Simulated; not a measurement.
Debugging a calculation of SiO2

The input below was meant for crystalline SiO2, with PBE, plane waves and PAW.

```yaml
crystal:
  lattice:
    - [5.0605222284, 0.0, 0.0]
    - [-2.5302611142, 4.3825408062, 0.0]
    - [0.0, 0.0, 5.54135331]
  atoms:
    - { symbol: Si, position: [0.0003527605, 0.4775369398, 0.3022826435] }
    - { symbol: Si, position: [0.4441287043, 0.4959102009, 0.7182165692] }
    - { symbol: Si, position: [0.5305494256, 0.0368502765, 0.0165994123] }
    - { symbol: O, position: [0.6223112599, 0.8340258898, 0.8586522493] }
    - { symbol: O, position: [0.8562161108, 0.578772464, 0.4843814159] }
    - { symbol: O, position: [0.7929844999, 0.2001025118, 0.111944951] }
    - { symbol: O, position: [0.3802190323, 0.2217044811, 0.8582467689] }
    - { symbol: O, position: [0.2341937309, 0.4546531811, 0.5135127958] }
    - { symbol: O, position: [0.2168506687, 0.7659518297, 0.1340595368] }
basis:
  ecutwfc: 420
kpoints:
  mp_grid: { grid: [6, 6, 4] }
hamiltonian:
  xc: pbe
scf:
  occupations: { method: gaussian, width: 0.02 }
output:
  forces: true
  stress: true
  eigenvalues: true
relax:
  adjacent_minimum: "off"
  f_tol: 0.005
  max_steps: 1
  cell: { stress_tol: 0.05 }
```

Command:

```bash
dft run input.yaml --threads 2 --pin off --max-ram 5120MiB --backend cpu --events-out ev --progress --plain --runs-dir out
```

The program printed (HF is the Harris–Foulkes energy, dr2 the density residual in eV):

```text
Pseudopotential: Si, paw, valence charge 4, recommended cutoff 420 eV (normal)
Pseudopotential: O, paw, valence charge 6, recommended cutoff 420 eV (normal)
Crystal: 9 atoms, lattice volume = 122.896 Å³
Basis set: ecut = 420 eV, 2449 PW (Γ), exchange–correlation on 72×72×80 points (8 copies of the dense FFT grid, shifted against one another)
Bands: 33, of which v1, the nominal top of the filled ones, is band 24 counted from 1 (23 counted from 0)
Symmetry: 1 space group operations
Space group: P1 (ITA 1), of the structure as read, at distance tolerance 5.0e-5 Å
k-points: 76 of 144 (time reversal used)
Initial density: superposition of atomic densities, corrected by the library's trained network
SCF iter   1: HF=-5313.770843 eV  Δρ=3.42e-3  dr2=5.74e-3
SCF iter   2: HF=-5313.775914 eV  Δρ=1.74e-3  dr2=1.55e-3
SCF iter   3: HF=-5313.777260 eV  Δρ=7.33e-4  dr2=5.23e-4
SCF iter   4: HF=-5313.777220 eV  Δρ=1.72e-4  dr2=3.30e-5
   ...
SCF iter   9: HF=-5313.777280 eV  Δρ=1.18e-6  dr2=1.66e-9
SCF iter  10: HF=-5313.777280 eV  Δρ=4.28e-7  dr2=1.84e-10
SCF iter  11: F=-5313.777280 eV  HF=-5313.777280 eV  Δρ=2.59e-7  dr2=6.32e-11
SCF 1 converged in 11 iterations: F = -5313.777280 eV  dr2 = 6.32e-11
relax step   1: F+E_penalty+E_count = -5313.77727995 eV  Δ(F+E_penalty+E_count) = +0.000e0 eV  max|allowed force component| = 2.281e1 eV/Å  Δτ_max = 0.0000 Å  P = +27.899 GPa  Ω = 122.896 Å³  (11 SCF iters, accepted)
Step failed. What follows is not a result of the run: it is the report of the last solve that finished, which converged after 11 SCF iterations.
Free energy (F): -5313.777280 eV
E sigma→0 (E₀):  -5313.777280 eV
Fermi energy:    4.963708 eV
--- Forces (eV/Å), atoms counted from 1 ---
  atom   1  Si     3.36379514     1.39099214    -0.01351085
  atom   2  Si     3.19048648     7.08858240    -1.75968343
  atom   3  Si   -22.81329369   -17.97247681   -13.50471813
  atom   4  O      1.16156367    -4.07917724    -4.04414744
  atom   5  O     -7.20988206     0.45333466     4.37057415
  atom   6  O     21.06923779    18.89964842    15.14480886
  atom   7  O      2.64830233    -4.64296755     3.90019643
  atom   8  O     -1.56848804    -1.51980284    -4.12679104
  atom   9  O      0.15827831     0.38186688     0.03327387
--- Stress (GPa, compression-positive) ---
       35.826321      14.952359      13.854800
       14.952350      25.729280      11.575109
       13.854791      11.575105      22.142125
  P = ⅓ Tr σ = 27.8992 GPa (278.992 kbar)
```

Task: What is wrong, and how is it cured?

Result: The fault is a relaxation cut at too few steps. Forces or stress still stood over their tolerances at the last step allowed. The cure is more steps.

The change to the input:

```diff
 relax:
-  max_steps: 1
+  max_steps: 100
```

With the mended input the run converges and gives a pressure of -0.01 GPa, a gap on the mesh of 5.68 eV.

Time of the mended run: 100 s on 2 threads of Intel(R) Xeon(R) 6975P-C (Granite Rapids), on a shared host, peak memory 0.57 GiB.